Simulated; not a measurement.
GaSb films: biaxial stress and wafer bow

Plane-wave DFT, PBE, scalar-relativistic PAW potentials, cutoff 420 eV, no spin-orbit coupling; no spin polarisation. GaSb in space group P6_3mc, a structure that wasn't matched to a measured phase, strained equally along a and b of the conventional cell, with c and the atoms relaxed within the symmetry (a film with c along the normal). Stress is the in-plane mean, tension positive.

| strain (%) | stress (GPa) | E − E(0) (meV/atom) |
| --- | --- | --- |
| -3.0 | -3.69 | 19.4 |
| -2.0 | -2.36 | 8.4 |
| -1.0 | -1.11 | 2.0 |
| +0.0 | 0.02 | 0.0 |
| +1.0 | 1.05 | 2.1 |
| +2.0 | 1.98 | 7.9 |
| +3.0 | ? | 17.0 |

Question: Fit the stress, get the biaxial modulus and predict the missing row.

Answer: A parabola through the given rows is σ = 0.02 + 1.083 ε -0.0514 ε² GPa (ε in %), so M = dσ/dε = 108 GPa at zero. It predicts 2.81 GPa at +3.0 %; the run gave 2.83 GPa. The miss is 0.02 GPa, so the fit holds even one step beyond its range. The negative square term means that the film is stiffer in compression than in tension. The energies check it: E/V = Mε² at small strain, and a cubic fit with V = 29.97 Å³/atom gives M = 108 GPa, in agreement.

Question: How much does a 50 nm film at -0.3 % strain bow a 300 mm Si(001) wafer 775 μm thick?

Answer: The fit, without its small constant, gives σ = -0.33 GPa. Stoney's formula, κ = 6σt_f/(M_s t_s²) with M_s = 180.5 GPa for Si(001) (literature), gives |κ| = 0.91×10⁻³ m⁻¹ and a bow κr²/2 = 10.3 μm at r = 150 mm, with the film side convex (compression pushes the centre up). This assumes a single-crystal or fully textured, unrelaxed film at 0 K.

The cell has no gap in any row, so the stresses hang on mesh and smearing.

Cost: about 22 core-minutes for the runs cited, on Arm Neoverse V1 (shared hosts).

This wurtzite form isn't the usual stable structure of the compound.